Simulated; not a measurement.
# TlI (Pm-3m) in the unnamed code: convergence with wavefunction cutoff

Aim: find how far wavefunction cutoff must go before the results for TlI settle, at PBE. This setting moves, with any that are tied to it; all else stays.

All numbers are computed with the unnamed code; they aren't measurements. Logs are shortened: lines on timing, memory, paths and dates and some standing lists are left out, and cuts for length are marked.

**1. Starting point**

The structure is cubic, space group Pm-3m (No. 221). Conventional cell: a = 4.198 Å, b = 4.198 Å, c = 4.198 Å, α = 90.00°, β = 90.00°, γ = 90.00°. Around Tl (site symmetry m-3m) lie 8 I at 3.64 Å. I (site symmetry m-3m) is surrounded by 8 Tl at 3.64 Å.

**2. With wavefunction cutoff 400 eV**

Input file input.yaml:

```yaml
crystal:
  lattice:
    - [4.198, 0.0, 0.0]
    - [0.0, 4.198, 0.0]
    - [0.0, 0.0, 4.198]
  atoms:
    - { symbol: Tl, position: [0.0, 0.0, 0.0] }
    - { symbol: I, position: [0.5, 0.5, 0.5] }
hamiltonian:
  xc: pbe
  pseudopotentials: { kind: paw, source: jth }
kpoints:
  mp_grid: { grid: [5, 5, 5] }
scf:
  occupations: { method: fermi_dirac, width: 0.1 }
output:
  forces: true
  stress: true
  eigenvalues: true
basis:
  ecutwfc: "400 eV"
```

Potentials or basis: JTH PAW.

Run with:

```bash
$ dft run input.yaml --threads 2 --pin off --max-ram 5632MiB --backend cpu --events-out ev --progress --plain --runs-dir out
```

It took 0.95 s on 2 threads of Intel Xeon at 2.50GHz (Skylake/Cascade Lake), shared host; peak memory 0.28 GiB.

Results:

| Property | Result |
| --- | --- |
| Free energy | -16541.1149 eV |
| Pressure | 1.2 GPa |
| Band gap on the k mesh | 2.14 eV, indirect (least direct gap 2.59 eV) |

**3. With wavefunction cutoff 500 eV**

input.yaml: that of step 2 with these lines changed.

```diff
@@ -20,2 +20,2 @@
 basis:
-  ecutwfc: "400 eV"
+  ecutwfc: "500 eV"
```

Potentials or basis: JTH PAW.

Run with:

```bash
$ dft run input.yaml --threads 2 --pin off --max-ram 5632MiB --backend cpu --events-out ev --progress --plain --runs-dir out
```

Run time: 1.1 s. Hardware: 2 threads of Intel Xeon at 2.50GHz (Skylake/Cascade Lake), shared host; peak memory 0.29 GiB.

What came out:

| Quantity | Value |
| --- | --- |
| Free energy | -16541.2490 eV |
| Pressure | 1.2 GPa |
| Band gap on the k mesh | 2.14 eV, indirect (least direct gap 2.59 eV) |

**4. With wavefunction cutoff 600 eV**

input.yaml: that of step 3 with these lines changed.

```diff
@@ -20,2 +20,2 @@
 basis:
-  ecutwfc: "500 eV"
+  ecutwfc: "600 eV"
```

Run with:

```bash
$ dft run input.yaml --threads 2 --pin off --max-ram 5632MiB --backend cpu --events-out ev --progress --plain --runs-dir out
```

Run time: 1.5 s. Hardware: 2 threads of Intel Xeon at 2.50GHz (Skylake/Cascade Lake), shared host; peak memory 0.31 GiB.

What came out:

```yaml
Free_energy: -16541.2773 eV
Pressure: 1.2 GPa
Band_gap_on_the_k_mesh: 2.14 eV, indirect (least direct gap 2.59 eV)
```

**5. With wavefunction cutoff 700 eV**

input.yaml: that of step 4 with these lines changed.

```diff
@@ -20,2 +20,2 @@
 basis:
-  ecutwfc: "600 eV"
+  ecutwfc: "700 eV"
```

Run with:

```bash
$ dft run input.yaml --threads 2 --pin off --max-ram 5632MiB --backend cpu --events-out ev --progress --plain --runs-dir out
```

It took 1.7 s on 2 threads of Intel Xeon at 2.50GHz (Skylake/Cascade Lake), shared host; peak memory 0.33 GiB.

Results:

```yaml
Free_energy: -16541.2900 eV
Pressure: 1.2 GPa
Band_gap_on_the_k_mesh: 2.14 eV, indirect (least direct gap 2.59 eV)
```

**6. With wavefunction cutoff 850 eV**

input.yaml: that of step 5 with these lines changed.

```diff
@@ -20,2 +20,2 @@
 basis:
-  ecutwfc: "700 eV"
+  ecutwfc: "850 eV"
```

Potentials or basis: JTH PAW.

Run with:

```bash
$ dft run input.yaml --threads 2 --pin off --max-ram 5632MiB --backend cpu --events-out ev --progress --plain --runs-dir out
```

Wall time 2 s (2 threads of Intel Xeon at 2.50GHz (Skylake/Cascade Lake), shared host); peak memory 0.35 GiB.

Results (log left out):

| Item | Value |
| --- | --- |
| Free energy | -16541.3075 eV |
| Pressure | 1.2 GPa |
| Band gap on the k mesh | 2.14 eV, indirect (least direct gap 2.59 eV) |

**7. With wavefunction cutoff 1000 eV**

input.yaml: that of step 6 with these lines changed.

```diff
@@ -20,2 +20,2 @@
 basis:
-  ecutwfc: "850 eV"
+  ecutwfc: "1000 eV"
```

Run with:

```bash
$ dft run input.yaml --threads 2 --pin off --max-ram 5632MiB --backend cpu --events-out ev --progress --plain --runs-dir out
```

It took 2.5 s on 2 threads of Intel Xeon at 2.50GHz (Skylake/Cascade Lake), shared host; peak memory 0.39 GiB.

Results (log left out):

```
Free energy            : -16541.3106 eV
Pressure               : 1.2 GPa
Band gap on the k mesh : 2.14 eV, indirect (least direct gap 2.59 eV)
```

**8. With wavefunction cutoff 1200 eV**

input.yaml: that of step 7 with these lines changed.

```diff
@@ -20,2 +20,2 @@
 basis:
-  ecutwfc: "1000 eV"
+  ecutwfc: "1200 eV"
```

Run with:

```bash
$ dft run input.yaml --threads 2 --pin off --max-ram 5632MiB --backend cpu --events-out ev --progress --plain --runs-dir out
```

It took 2.9 s on 2 threads of Intel Xeon at 2.50GHz (Skylake/Cascade Lake), shared host; peak memory 0.43 GiB.

The run converged. Its results:

```
Free energy            : -16541.3148 eV
Pressure               : 1.2 GPa
Band gap on the k mesh : 2.14 eV, indirect (least direct gap 2.59 eV)
```

**9. With wavefunction cutoff 1400 eV**

input.yaml: that of step 8 with these lines changed.

```diff
@@ -20,2 +20,2 @@
 basis:
-  ecutwfc: "1200 eV"
+  ecutwfc: "1400 eV"
```

Potentials or basis: JTH PAW.

Run with:

```bash
$ dft run input.yaml --threads 2 --pin off --max-ram 5632MiB --backend cpu --events-out ev --progress --plain --runs-dir out
```

Wall time 4.1 s (2 threads of Intel Xeon at 2.50GHz (Skylake/Cascade Lake), shared host); peak memory 0.48 GiB.

It converged, with:

| Item | Value |
| --- | --- |
| Free energy | -16541.3164 eV |
| Pressure | 1.2 GPa |
| Band gap on the k mesh | 2.14 eV, indirect (least direct gap 2.59 eV) |

**10. With wavefunction cutoff 1700 eV**

input.yaml: that of step 9 with these lines changed.

```diff
@@ -20,2 +20,2 @@
 basis:
-  ecutwfc: "1400 eV"
+  ecutwfc: "1700 eV"
```

Potentials or basis: JTH PAW.

Run with:

```bash
$ dft run input.yaml --threads 2 --pin off --max-ram 5632MiB --backend cpu --events-out ev --progress --plain --runs-dir out
```

The log of the run:

```text
Warning: basis.ecutwfc = 1700 eV is below the records' recommended 1800 eV, and the density's cutoff is lower with it unless basis.ecutrho_ratio is high enough to keep the records' density cutoff: compare with a run at a higher cutoff
Warning: the checks of this Tl dataset prove no rule for summing its radial tables, as where they were carried onto another mesh than they were made on, and Gregory's rule is taken, under which a leading mesh point left out moves its sums only by what lay on the interval it spanned. That does not make them correct, and they differ from Quantum ESPRESSO's on this file; a re-export a fraction of a mesh step off can move them. hamiltonian.pseudopotentials.radial_quadrature: simpson_from_first_knot sums it by `pw.x`'s rule; on a PAW file no value gives `pw.x`'s numbers. What more to know: hamiltonian.pseudopotentials.radial_quadrature, in the input reference
Warning: the checks of this I dataset prove no rule for summing its radial tables, as where they were carried onto another mesh than they were made on, and Gregory's rule is taken, under which a leading mesh point left out moves its sums only by what lay on the interval it spanned. That does not make them correct, and they differ from Quantum ESPRESSO's on this file; a re-export a fraction of a mesh step off can move them. hamiltonian.pseudopotentials.radial_quadrature: simpson_from_first_knot sums it by `pw.x`'s rule; on a PAW file no value gives `pw.x`'s numbers. What more to know: hamiltonian.pseudopotentials.radial_quadrature, in the input reference
Warning: RAYON_NUM_THREADS=2 ignored (pool sized by the plan → 2); use --threads N
Engine: dft, x86_64-unknown-linux-gnu
Pseudopotentials: kind: paw
Pseudopotential: Tl, paw, valence charge 13, recommended cutoff 1800 eV (normal), Tl.paw
Pseudopotential: I, paw, valence charge 7, recommended cutoff 480 eV (normal), I.paw
Functional definition: PBE
  parameter kappa = 0.804
  parameter beta = 0.06672455060314922
  exchange = pbe_x(kappa = kappa, mu = beta*pi^2/3)
  correlation = pbe_c(beta = beta)
Crystal: 2 atoms, lattice volume = 73.982 Å³
Basis set: ecut = 1700 eV, 11753 PW (Γ), exchange–correlation on 120×120×120 points (8 copies of the dense FFT grid, shifted against one another)
Bands: 14, of which v1, the nominal top of the filled ones, is band 10 counted from 1 (9 counted from 0)
Symmetry: 48 space group operations
Space group: Pm-3m (ITA 221), of the structure as read, at distance tolerance 4.2e-5 Å
k-points: 10 of 125
Non-local potential: Tl, projectors of the file, l = 0: 2, l = 1: 2, l = 2: 2
Non-local potential: I, projectors of the file, l = 0: 2, l = 1: 2
PAW form: soft (Blöchl's): semilocal exchange-correlation on the pseudo side does not see the compensation charge
PAW one-centre angular grid: Tl, 590 points (default); XC on 64 Gauss nodes
PAW one-centre angular grid: I, 110 points (default); XC on 64 Gauss nodes
Initial density: superposition of atomic densities (chi_scale 0.1, normalization cell, long waves kept (reshape's long-wave potential 0.00 eV rms))
[... 11 lines left out ...]
SCF converged after 7 iterations
Free energy (F): -16541.317233 eV
Harris-Foulkes:  -16541.317233 eV  (|F-HF|=1.49e-8)
Internal energy: -16541.317218 eV  (E = F + TS)
E sigma→0 (E₀):  -16541.317225 eV
Entropy (-TS):   -0.000014 eV (-0.007 meV/atom)
Fermi energy:    5.870858 eV
--- Per-component energies (eV) ---
  E_band       = -44.448821
  E_kinetic    = 231.917502
  E_local      = -1483.438011  (includes V_loc(G=0)·N_el)
  E_nonlocal   = 842.090212
  E_hartree    = 526.531142
  E_xc         = -181.572095
  E_vxc        = -169.297003  (∫ρ·V_xc dr)
  E_paw        = -15165.711263  (= ΣΔE_a)
  E_vpaw       = -518.791593  (= ΣTr[D̂ρ^β])
  E_aug_tail   = 0.000001  (compensation charges beyond the density's cutoff)
  E_ewald      = -1311.134708
  E_smearing   = -0.000014  (= −TS)
  E_closure    = 0.000000  (closes the sum)
  Σ components = -16541.317233   (vs F -16541.317233, Δ=0.00e0)
--- Forces (eV/Å), atoms counted from 1 ---
  atom   1  Tl    -0.00000000     0.00000000     0.00000000
  atom   2  I      0.00000000    -0.00000000     0.00000000
  max |Σ_I F_I| component: 5.77e-30 eV/Å
--- Stress (GPa, compression-positive) ---
        1.183402       0.000000       0.000000
        0.000000       1.183402      -0.000000
        0.000000      -0.000000       1.183402
  P = ⅓ Tr σ = 1.1834 GPa (11.834 kbar)
--- Band table (eV; the first three rows and the last of 10) ---
  k-point 0: bands = ["-6.9029", "-5.4246", "-5.4246", "-5.3167", "-5.3167", "-5.3167", "0.3974", "3.8831", "3.8831", "3.8831", "10.6589", "10.6589", "11.3798", "11.3798"]
  k-point 1: bands = ["-6.7892", "-5.4224", "-5.3952", "-5.3302", "-5.3302", "-5.3155", "0.0098", "4.0019", "4.0698", "4.0698", "9.2452", "10.7344", "10.7344", "10.8914"]
  k-point 2: bands = ["-6.5849", "-5.4188", "-5.3518", "-5.3518", "-5.3489", "-5.3135", "-0.6174", "4.4230", "4.4230", "4.5910", "7.1837", "9.7490", "9.7490", "11.4495"]
  k-point 9: bands = ["-6.2276", "-5.3927", "-5.3927", "-5.3133", "-5.2928", "-5.2928", "1.0749", "3.0188", "3.0627", "3.0627", "6.9425", "6.9425", "7.7968", "15.7337"]
```

It took 5 s on 2 threads of Intel Xeon at 2.50GHz (Skylake/Cascade Lake), shared host; peak memory 0.56 GiB.

What came out:

```
Free energy            : -16541.3172 eV
Pressure               : 1.2 GPa
Band gap on the k mesh : 2.14 eV, indirect (least direct gap 2.59 eV)
```

**11. The series at a glance**

```tsv
wavefunction cutoff	energy less the tightest run, at zero smearing (meV/atom)	SCF cycles	CPU time (s)	peak memory (GiB)
400 eV	101.19	7	1.5	0.28
500 eV	34.13	7	1.9	0.29
600 eV	19.95	7	2.6	0.31
700 eV	13.64	7	2.9	0.33
850 eV	4.86	7	3.5	0.35
1000 eV	3.33	7	4.4	0.39
1200 eV	1.20	7	5.2	0.43
1400 eV	0.43	7	7.5	0.48
1700 eV	0.00	7	9.1	0.56
```

Against the tightest run, the energy stays within 1 meV/atom from 1400 eV on. The tightest run that finished is the yardstick and may itself not be fully converged.

Caveats: odd divisions of the mesh miss points on the zone boundary, where band edges often lie, so the gap on the mesh can be too wide; spin-orbit coupling is left out, which as a rule narrows the gap of such compounds by several tenths of an eV; the cutoff lies under the one recommended for these potentials.
